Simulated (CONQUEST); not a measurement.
Crystal: KNbO3.

```xyz
5
Lattice="4.0292 0.0000 0.0000 0.0000 4.0292 0.0000 0.0000 0.0000 4.0292" Properties=species:S:1:pos:R:3 pbc="T T T"
Nb    2.0648    1.9812    2.0210
K     4.0073    0.0295    4.0071
O     0.0045    2.0115    1.9960
O     2.0426    0.0001    2.0736
O     2.0279    2.0221    0.0004
```

The cell comes from a database or a generator and needn't be the stable form of this composition.

The cell isn't the ideal one: atoms moved at random, drawn with an rms of 0.05 Å.

Base run:

```yaml
Program: CONQUEST 1.3
Functional: PBE
Potentials_or_basis: PseudoDojo NC PBE, DZP, multi-site functions of range 12 bohr, grid cutoff 150 Ha
k_mesh: 7 × 7 × 7
Occupations: fermi-dirac, width 0.05 eV
Spin: no spin polarisation
```

Its results: band gap on the k mesh 1.36 eV, indirect (least direct gap 1.91 eV); pressure 3.2 GPa; largest force 0.329 eV/Å.

**Question.** After a change of settings the same cell gave: band gap on the k mesh 1.45 eV, indirect (least direct gap 1.99 eV); pressure 3.2 GPa; largest force 0.325 eV/Å. Which change was it?
A. potentials or basis from PseudoDojo NC PBE, DZP, multi-site functions of range 12 bohr, grid cutoff 150 Ha to PseudoDojo NC PBE, DZP, multi-site functions of range 6.5 bohr, grid cutoff 150 Ha
B. potentials or basis from PseudoDojo NC PBE, DZP, multi-site functions of range 12 bohr, grid cutoff 150 Ha to PseudoDojo NC PBE, DZP, multi-site functions of range 5 bohr, grid cutoff 150 Ha
C. potentials or basis from PseudoDojo NC PBE, DZP, multi-site functions of range 12 bohr, grid cutoff 150 Ha to PseudoDojo NC PBE, DZP, multi-site functions of range 3 bohr, grid cutoff 150 Ha
D. potentials or basis from PseudoDojo NC PBE, DZP, multi-site functions of range 12 bohr, grid cutoff 150 Ha to PseudoDojo NC PBE, DZP, multi-site functions of range 8 bohr, grid cutoff 150 Ha

**Answer.** D.

Caveats: multi-site functions contract the basis, which raises the energy a little and makes forces and stress less exact; an odd mesh through Γ misses points on the zone boundary, where band edges often lie; the basis of atomic orbitals isn't converged, which shifts pressures, moduli and gaps.

Run times: 7 timed runs behind this (PBE single point) needed 57 s to 7 min of wall time each (median 3.9 min), on one thread of Intel Xeon Platinum 8488C (Sapphire Rapids). Launch command: `OMP_NUM_THREADS=1 Conquest`. The hosts were shared, so the times are rough.
